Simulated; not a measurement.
**Relaxation of InGaAs2**

Method: DFT r2SCAN, scalar-relativistic, plane waves, PAW. Run with 500 eV cutoff, 8×8×6 k-mesh, Gaussian smearing of 0.01 eV, no spin polarisation.

What was changed: relaxed at 2 GPa.

Command:

```bash
dft run input.yaml --threads 1 --pin off --max-ram 2560MiB --backend cpu --events-out ev --progress --plain --runs-dir out
```

Input:

```yaml
crystal:
  lattice:
    - [4.1264218493, 0.0, 0.0]
    - [0.0, 4.1264218493, 0.0]
    - [0.0, 0.0, 5.8840016129]
  atoms:
    - { symbol: In, position: [0.0, 0.0, 0.5] }
    - { symbol: Ga, position: [0.5, 0.5, 0.0] }
    - { symbol: As, position: [0.5, 0.0, 0.7698871176] }
    - { symbol: As, position: [0.0, 0.5, 0.2301128824] }
basis:
  ecutwfc: 500
kpoints:
  mp_grid: { grid: [8, 8, 6] }
hamiltonian:
  xc: r2scan
scf:
  occupations: { method: gaussian, width: 0.01 }
output:
  forces: true
  stress: true
  eigenvalues: true
relax:
  adjacent_minimum: "off"
  f_tol: 0.008
  max_steps: 50
  cell: { stress_tol: 0.08, p_target: 2.0 }
```

F is the free energy. Steps run on the plane waves of an earlier cell, but the last one, and at times one on the way, on a freshly chosen basis, so a repeated geometry can differ a little in energy. The relaxation lowers the enthalpy F + PV at the target pressure, so F itself can rise.

Steps:

| step | F − F(1) (eV) | largest force component (eV/Å) | V (Å³/atom) | P (GPa) |
| --- | --- | --- | --- | --- |
| 1 | 0.0000 | 0.022 | 25.047 | 1.28 |
| 2 | 0.0133 | 0.047 | 24.736 | 2.18 |
| 3 | 0.0102 | 0.009 | 24.793 | 2.00 |
| 4 | 0.0101 | 0.000 | 24.794 | 2.00 |
| 5 | 0.0103 | 0.000 | 24.794 | 2.00 |

Relaxed structure:

```
CELL_PARAMETERS angstrom
4.11124 0.00000 0.00000
0.00000 4.11124 0.00000
0.00000 0.00000 5.86755
ATOMIC_POSITIONS crystal
In 0.00000 0.00000 0.50000
Ga 0.50000 0.50000 0.00000
As 0.50000 0.00000 0.77032
As 0.00000 0.50000 0.22968
```

Symmetry: P-4m2, No. 115, tetragonal system. Conventional cell: a = 4.111 Å, b = 4.111 Å, c = 5.868 Å, α = 90.00°, β = 90.00°, γ = 90.00°. Around In (site symmetry -4m2) lie 4 As at 2.60 Å. Ga (site symmetry -4m2) is surrounded by 4 As at 2.46 Å. As (site symmetry 2mm) is surrounded by 2 Ga at 2.46 Å and 2 In at 2.60 Å.

The run converged. The run took 6.4 min on 1 thread of AMD EPYC (Zen 3), with other jobs on the host, peak memory 0.66 GiB.